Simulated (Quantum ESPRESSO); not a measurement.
# InP (Fm-3m) in Quantum ESPRESSO: reference runs

Aim: a first look at InP with PBE, on the cell as given and on a disturbed one.

Everything below comes from runs of Quantum ESPRESSO 7.5. Logs are shortened: lines on timing, memory, paths and dates and some standing lists are left out, and cuts for length are marked.

### Step 1. Starting point

The structure is cubic, space group Fm-3m (No. 225). Conventional cell: a = 5.538 Å, b = 5.538 Å, c = 5.538 Å, α = 90.00°, β = 90.00°, γ = 90.00°. In (site symmetry m-3m) is surrounded by 6 P at 2.77 Å. Around P (site symmetry m-3m) lie 6 In at 2.77 Å.

Measurements of this composition are mostly on another form, of space group No. 216.

### Step 2. Single point, PBE

Contents of pw.in:

```
&CONTROL
  calculation = 'scf'
  prefix = 'pwscf'
  outdir = './tmp'
  pseudo_dir = './pseudo'
  tprnfor = .true.
  tstress = .true.
  disk_io = 'low'
/
&SYSTEM
  ibrav = 0
  nat = 2
  ntyp = 2
  ecutwfc = 55
  ecutrho = 440
  nbnd = 15
  occupations = 'smearing'
  smearing = 'fd'
  degauss = 0.00367493
/
&ELECTRONS
  conv_thr = 4d-10
  electron_maxstep = 120
  mixing_beta = 0.5
/
ATOMIC_SPECIES
In   114.8180 In.pbe-dn-rrkjus_psl.0.2.2.UPF
P     30.9738 P.pbe-n-rrkjus_psl.1.0.0.UPF
CELL_PARAMETERS angstrom
   0.0000000000    2.7688340000    2.7688340000
   2.7688340000    0.0000000000    2.7688340000
   2.7688340000    2.7688340000    0.0000000000
ATOMIC_POSITIONS crystal
In     0.0000000000    0.0000000000    0.0000000000
P      0.5000000000    0.5000000000    0.5000000000
K_POINTS automatic
8 8 8 0 0 0
```

Contents of pp_density.in:

```
&INPUTPP
  prefix = 'pwscf'
  outdir = './tmp'
  filplot = 'density.dat'
  plot_num = 0
/
&PLOT
  nfile = 1
  filepp(1) = 'density.dat'
  iflag = 3
  output_format = 6
  fileout = 'density.cube'
/
```

Contents of pp_potential.in:

```
&INPUTPP
  prefix = 'pwscf'
  outdir = './tmp'
  filplot = 'potential.dat'
  plot_num = 11
/
&PLOT
  nfile = 1
  filepp(1) = 'potential.dat'
  iflag = 3
  output_format = 6
  fileout = 'potential.cube'
/
```

Potentials or basis: SSSP 1.3 efficiency PBE.

Command:

```
OMP_NUM_THREADS=1 pw.x -in pw.in > pw.out
OMP_NUM_THREADS=1 pp.x -in pp_density.in > pp_density.out
OMP_NUM_THREADS=1 pp.x -in pp_potential.in > pp_potential.out
```

pw.out:

```text
This program is part of the open-source Quantum ESPRESSO suite
     for quantum simulation of materials; please cite
         "P. Giannozzi et al., J. Phys.:Condens. Matter 21 395502 (2009);
         "P. Giannozzi et al., J. Phys.:Condens. Matter 29 465901 (2017);
         "P. Giannozzi et al., J. Chem. Phys. 152 154105 (2020);
     in publications or presentations arising from this work. More details at

     file In.pbe-dn-rrkjus_psl.0.2.2.UPF: wavefunction(s)  5S renormalized
     Message from routine setup:
     using ibrav=0 with symmetry is DISCOURAGED, use correct ibrav instead

     G-vector sticks info
     --------------------
     sticks:   dense  smooth     PW     G-vecs:    dense   smooth      PW
     Sum        1663     835    253                44735    15665    2685

     Using Slab Decomposition

     bravais-lattice index     =            0
     lattice parameter (alat)  =       7.3996  a.u.
     unit-cell volume          =     286.4952 (a.u.)^3
     number of atoms/cell      =            2
     number of atomic types    =            2
     number of electrons       =        18.00
     number of Kohn-Sham states=           15
     kinetic-energy cutoff     =      55.0000  Ry
     charge density cutoff     =     440.0000  Ry
     scf convergence threshold =      4.0E-10
     mixing beta               =       0.5000
     number of iterations used =            8  plain     mixing
     Exchange-correlation= PBE
                           (   1   4   3   4   0   0   0)

     celldm(1)=   7.399643  celldm(2)=   0.000000  celldm(3)=   0.000000
     celldm(4)=   0.000000  celldm(5)=   0.000000  celldm(6)=   0.000000

     crystal axes: (cart. coord. in units of alat)
               a(1) = (   0.000000   0.707107   0.707107 )
               a(2) = (   0.707107   0.000000   0.707107 )
               a(3) = (   0.707107   0.707107   0.000000 )

     reciprocal axes: (cart. coord. in units 2 pi/alat)
               b(1) = ( -0.707107  0.707107  0.707107 )
               b(2) = (  0.707107 -0.707107  0.707107 )
               b(3) = (  0.707107  0.707107 -0.707107 )

     PseudoPot. # 1 for In read from file:
     In.pbe-dn-rrkjus_psl.0.2.2.UPF
     Pseudo is Ultrasoft + core correction, Zval = 13.0
     Generated using "atomic" code by A. Dal Corso  v.5.0.99 svn rev. 10869
     Using radial grid of 1241 points,  6 beta functions with:
                l(1) =   0
                l(2) =   0
                l(3) =   1
                l(4) =   1
                l(5) =   2
                l(6) =   2
     Q(r) pseudized with 0 coefficients

     PseudoPot. # 2 for P  read from file:
     P.pbe-n-rrkjus_psl.1.0.0.UPF
     Pseudo is Ultrasoft + core correction, Zval =  5.0
     Generated using "atomic" code by A. Dal Corso  v.5.1
     Using radial grid of 1147 points,  6 beta functions with:
                l(1) =   0
                l(2) =   0
                l(3) =   1
                l(4) =   1
                l(5) =   2
                l(6) =   2
     Q(r) pseudized with 0 coefficients

     atomic species   valence    mass     pseudopotential
     In               13.00   114.81800     In( 1.00)
     P                 5.00    30.97380     P ( 1.00)

     48 Sym. Ops., with inversion, found

   Cartesian axes

     site n.     atom                  positions (alat units)
         1        In     tau(   1) = (   0.0000000   0.0000000   0.0000000  )
         2        P      tau(   2) = (   0.7071068   0.7071068   0.7071068  )

     number of k points=    29  Fermi-Dirac smearing, width (Ry)=  0.0037
                       cart. coord. in units 2pi/alat
        k(    1) = (   0.0000000   0.0000000   0.0000000), wk =   0.0039062
        k(    2) = (   0.0883883   0.0883883  -0.0883883), wk =   0.0312500
        k(    3) = (   0.1767767   0.1767767  -0.1767767), wk =   0.0312500
        k(    4) = (   0.2651650   0.2651650  -0.2651650), wk =   0.0312500
        k(    5) = (  -0.3535534  -0.3535534   0.3535534), wk =   0.0156250
        k(    6) = (   0.1767767   0.0000000   0.0000000), wk =   0.0234375
[... 21 lines left out ...]
        k(   28) = (  -0.7071068   0.1767767  -0.0000000), wk =   0.0468750
        k(   29) = (  -0.7071068   0.3535534   0.0000000), wk =   0.0234375

     Dense  grid:    44735 G-vectors     FFT dimensions: (  50,  50,  50)

     Smooth grid:    15665 G-vectors     FFT dimensions: (  36,  36,  36)

     Initial potential from superposition of free atoms

     starting charge      17.9961, renormalised to      18.0000
     Starting wfcs are   13 randomized atomic wfcs +    2 random wfcs

     Self-consistent Calculation

     iteration #  1     ecut=    55.00 Ry     beta= 0.50
     Davidson diagonalization with overlap
     ethr =  1.00E-02,  avg # of iterations =  4.9

     Threshold (ethr) on eigenvalues was too large:
     Diagonalizing with lowered threshold

     Davidson diagonalization with overlap
     ethr =  4.69E-04,  avg # of iterations =  2.9

     total energy              =    -158.86197537 Ry
     estimated scf accuracy    <       0.08224594 Ry

     iteration #  2     ecut=    55.00 Ry     beta= 0.50
     Davidson diagonalization with overlap
     ethr =  4.57E-04,  avg # of iterations =  2.2
[... 43 lines left out ...]
     total energy              =    -158.88561227 Ry
     estimated scf accuracy    <          6.0E-10 Ry

     iteration #  9     ecut=    55.00 Ry     beta= 0.50
     Davidson diagonalization with overlap
     ethr =  3.34E-12,  avg # of iterations =  2.2

     End of self-consistent calculation

          k = 0.0000 0.0000 0.0000 (  1989 PWs)   bands (ev):

    -5.2236  -5.2236  -5.2037  -5.2037  -5.2037  -2.9526   8.7958   8.7958
     8.7958   9.5735  16.1345  16.1345  16.1345  17.5257  17.5258

          k = 0.0884 0.0884-0.0884 (  1983 PWs)   bands (ev):

    -5.2311  -5.2311  -5.2042  -5.1934  -5.1934  -2.7584   7.0853   8.8259
     8.8259  10.9720  15.1992  15.6530  15.6530  16.8372  16.8372
[... 83 lines left out ...]
    -5.4943  -5.2448  -5.1904  -5.1063  -5.0991  -0.0091   4.3060   5.4986
     6.9663   8.1538  13.4268  17.5071  17.7964  18.9304  21.6874

          k = 0.0000-0.5303 0.5303 (  1954 PWs)   bands (ev):

    -5.4533  -5.2177  -5.2154  -5.1281  -5.1065   0.1485   3.9700   4.6788
     7.3960   9.2038  14.5066  16.0156  17.5145  17.8669  20.2580

          k =-0.7071 0.0000 0.0000 (  1964 PWs)   bands (ev):

    -5.5302  -5.2576  -5.1769  -5.0920  -5.0920   0.2235   4.1085   6.5401
     6.7312   6.7312  12.8895  18.9321  18.9321  19.2543  21.2600

          k = 0.3536 0.1768 0.0000 (  1974 PWs)   bands (ev):

    -5.3253  -5.2296  -5.2153  -5.1512  -5.1463  -1.6571   4.8859   7.1489
     8.5603  10.9707  13.8956  14.5178  15.2948  17.1533  20.4197

          k =-0.2652-0.4419 0.6187 (  1972 PWs)   bands (ev):
[... 16 lines left out ...]
    -5.4364  -5.2260  -5.2054  -5.1472  -5.1008   0.0469   3.7843   5.4241
     6.4009  10.4751  14.1866  15.1412  16.9600  18.9291  20.4836

          k = 0.0000-0.3536 0.5303 (  1970 PWs)   bands (ev):

    -5.4009  -5.2412  -5.1786  -5.1712  -5.1106  -0.1602   3.6504   5.4538
     6.9930  11.2763  13.2381  15.8263  16.1058  19.2304  19.2536

          k =-0.7071 0.1768-0.0000 (  1984 PWs)   bands (ev):

    -5.4917  -5.2356  -5.1983  -5.1187  -5.0920   0.2443   4.3952   4.9454
     6.1846   9.1362  13.7835  16.3139  18.0438  19.3291  21.6860

          k =-0.7071 0.3536 0.0000 (  1964 PWs)   bands (ev):

    -5.4453  -5.2275  -5.1795  -5.1795  -5.0919   0.2672   4.3380   5.1790
     5.1790  11.4431  13.6306  15.7973  15.7973  20.4064  20.4064

     the Fermi energy is     9.1549 ev

!    total energy              =    -158.88561227 Ry
     estimated scf accuracy    <          5.4E-11 Ry
     smearing contrib. (-TS)   =      -0.00085471 Ry
     internal energy E=F+TS    =    -158.88475757 Ry

     The total energy is F=E-TS. E is the sum of the following terms:
     one-electron contribution =     -45.51145634 Ry
     hartree contribution      =      37.17345647 Ry
     xc contribution           =     -52.01255288 Ry
     ewald contribution        =     -98.53420482 Ry

     convergence has been achieved in   9 iterations

     Forces acting on atoms (cartesian axes, Ry/au):

     atom    1 type  1   force =     0.00000000    0.00000000   -0.00000000
     atom    2 type  2   force =    -0.00000000    0.00000000    0.00000000

     Total force =     0.000000     Total SCF correction =     0.000000

     Computing stress (Cartesian axis) and pressure

          total   stress  (Ry/bohr**3)                   (kbar)     P=        0.14
   0.00000096   0.00000000   0.00000000            0.14        0.00        0.00
   0.00000000   0.00000096   0.00000000            0.00        0.14        0.00
   0.00000000  -0.00000000   0.00000096            0.00       -0.00        0.14

=------------------------------------------------------------------------------=
   JOB DONE.
=------------------------------------------------------------------------------=
```

pp_density.out:

```text
This program is part of the open-source Quantum ESPRESSO suite
     for quantum simulation of materials; please cite
         "P. Giannozzi et al., J. Phys.:Condens. Matter 21 395502 (2009);
         "P. Giannozzi et al., J. Phys.:Condens. Matter 29 465901 (2017);
         "P. Giannozzi et al., J. Chem. Phys. 152 154105 (2020);
     in publications or presentations arising from this work. More details at

     file In.pbe-dn-rrkjus_psl.0.2.2.UPF: wavefunction(s)  5S renormalized

     IMPORTANT: XC functional enforced from input :
     Exchange-correlation= PBE
                           (   1   4   3   4   0   0   0)
     Any further DFT definition will be discarded
     Please, verify this is what you really want

     G-vector sticks info
     --------------------
     sticks:   dense  smooth     PW     G-vecs:    dense   smooth      PW
     Sum        1663     835    253                44735    15665    2685

     Using Slab Decomposition

     Calling punch_plot, plot_num =   0
     Writing data to file  density.dat
     Reading data from file  density.dat

     Writing data to be plotted to file density.cube
     Plot Type: 3D                     Output format: Gaussian cube

=------------------------------------------------------------------------------=
   JOB DONE.
=------------------------------------------------------------------------------=
```

It took 19 s on 1 thread of AMD EPYC 9R14 (Zen 4), shared host; peak memory 0.2 GiB.

Results:

| Property | Result |
| --- | --- |
| Free energy | -2161.7489 eV |
| Pressure | 0.0 GPa |
| Band gap on the k mesh | none (metal or under the smearing width) |

### Step 3. Single point, PBE (atoms moved at random, drawn with an rms of 0.05 Å)

pw.in: that of step 2 with these lines changed.

```diff
@@ -7,3 +7,3 @@
   tstress = .true.
-  disk_io = 'low'
+  disk_io = 'nowf'
 /
@@ -33,4 +33,4 @@
 ATOMIC_POSITIONS crystal
-In     0.0000000000    0.0000000000    0.0000000000
-P      0.5000000000    0.5000000000    0.5000000000
+In    -0.0163310000    0.0035690000    0.0058670000
+P      0.5150290000    0.5015870000    0.4877240000
 K_POINTS automatic
```

Potentials or basis: SSSP 1.3 efficiency PBE.

Command:

```
OMP_NUM_THREADS=1 pw.x -in pw.in > pw.out
```

Run time: 76 s. Hardware: 1 thread of AMD EPYC 9R14 (Zen 4), shared host; peak memory 0.31 GiB.

The run converged. Its results:

* Free energy: -2161.7383 eV
* Pressure: 0.3 GPa
* Largest force: 0.202 eV/Å
* Band gap on the k mesh: none (metal or under the smearing width)

Forces on the atoms (eV/Å):
```
In  -0.104  0.067  0.160
P    0.104 -0.067 -0.160
```

Stress tensor (GPa, compression positive):
```
 0.23  0.02  0.04
 0.02  0.00 -0.03
 0.04 -0.03  0.71
```

Levels at points of the mesh, in eV from the Fermi level:
```tsv
k point	band 6	band 7	band 8	band 9	band 10	band 11	band 12	band 13
(0.00, 0.00, 0.00)	-12.11	-0.36	-0.35	-0.33	0.42	6.86	6.92	6.97
(0.00, 0.00, -0.50)	-10.03	-6.74	0.02	0.04	2.42	3.32	3.35	5.09
(0.00, -0.50, -0.50)	-8.94	-5.06	-2.65	-2.42	-2.35	3.71	9.79	9.82
(0.50, 0.50, 0.50)	-10.02	-6.74	0.02	0.04	2.42	3.33	3.35	5.08
(-0.50, 0.00, 0.00)	-10.04	-6.71	0.03	0.05	2.40	3.31	3.33	5.09
(0.00, -0.50, 0.00)	-10.02	-6.75	0.02	0.03	2.42	3.35	3.35	5.08
(-0.50, 0.00, -0.50)	-8.94	-5.05	-2.67	-2.43	-2.33	3.70	9.79	9.83
(-0.50, -0.50, 0.00)	-8.93	-5.08	-2.62	-2.42	-2.37	3.72	9.79	9.81
```
